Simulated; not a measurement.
**In: the effect of functional**

In:

```xyz
1
Lattice="-1.9073 1.9073 1.9073 1.9073 -1.9073 1.9073 1.9073 1.9073 -1.9073" Properties=species:S:1:pos:R:3 pbc="T T T"
In    0.0000    0.0000    0.0000
```

This isn't the form of In at room conditions, which is tetragonal.

The cell isn't the ideal one: volume scaled by 1.04.

Alike in all runs:

- Program: an electronic-structure code
- Task: single point
- Potentials or basis: all-electron LAPW, scalar-relativistic
- Cutoff: 172 eV (chosen from the basis error)
- Basis error allowed: 0.001 eV/atom
- k mesh: 10 × 10 × 10
- Occupations: fermi-dirac, width 0.05 eV
- Spin: no spin polarisation

| functional | pressure (GPa) |
| --- | --- |
| LDA | -4.0 |
| PBEsol | -2.6 |
| r2SCAN | ? |

What does the run with functional r2SCAN give?

Pressure -1.5 GPa.

Cost: 3 timed runs behind this took 2.1 to 3.5 s of wall time each, on one thread of AMD EPYC 7R13 (Zen 3) or Intel Xeon 6975P-C (Granite Rapids). The hosts were shared, so the times are rough. The program was a development build.
